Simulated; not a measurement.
## Ac under changes of volume

One of the cells (38.201 Å³/atom); the others are scaled copies at fixed shape and fractional positions:

```xyz
1
Lattice="0.0000 2.6731 2.6731 2.6731 0.0000 2.6731 2.6731 2.6731 0.0000" Properties=species:S:1:pos:R:3 pbc="T T T"
Ac    0.0000    0.0000    0.0000
```

| Quantity | Value |
| --- | --- |
| Program | unnamed code |
| Functional | r2SCAN |
| Potentials or basis | all-electron LAPW, scalar-relativistic |
| Cutoff | 114 eV (chosen from the basis error) |
| Basis error allowed | 0.001 eV/atom |
| k mesh | 9 × 9 × 9 |
| Occupations | fermi-dirac, width 0.05 eV |
| Spin | no spin polarisation |

```csv
volume (Å³/atom),energy over the lowest point (meV/atom),pressure (GPa)
35.953,?,?
36.702,103.24,7.1
37.451,72.13,6.3
38.201,44.89,5.5
38.950,21.01,4.9
39.699,0.00,4.3
```

Question: What does the run at 35.953 Å³/atom give?

Answer: Energy over the lowest point 138.48 meV/atom; pressure 7.9 GPa.

Worked out: A Birch-Murnaghan fit of order 3 (a polynomial in V^(-2/3)) to the other rows has no minimum within the range. It gives 138.88 meV/atom at 35.953 Å³/atom, against the run's 138.48, and -dE/dV = 8.2 GPa, against 7.9.

Energies are extrapolated to zero smearing.

Cost: 6 timed runs behind this (r2SCAN single point) needed 2.7 to 3.1 s of wall time each (median 2.9 s), on 2 threads of AMD EPYC 7R43 (Zen 3). Launch command: `dft run input.yaml --threads 2 --pin off --max-ram 6144MiB --backend cpu --events-out ev --progress --plain --runs-dir out`. The hosts were shared, so the times are rough. The program was a development build.
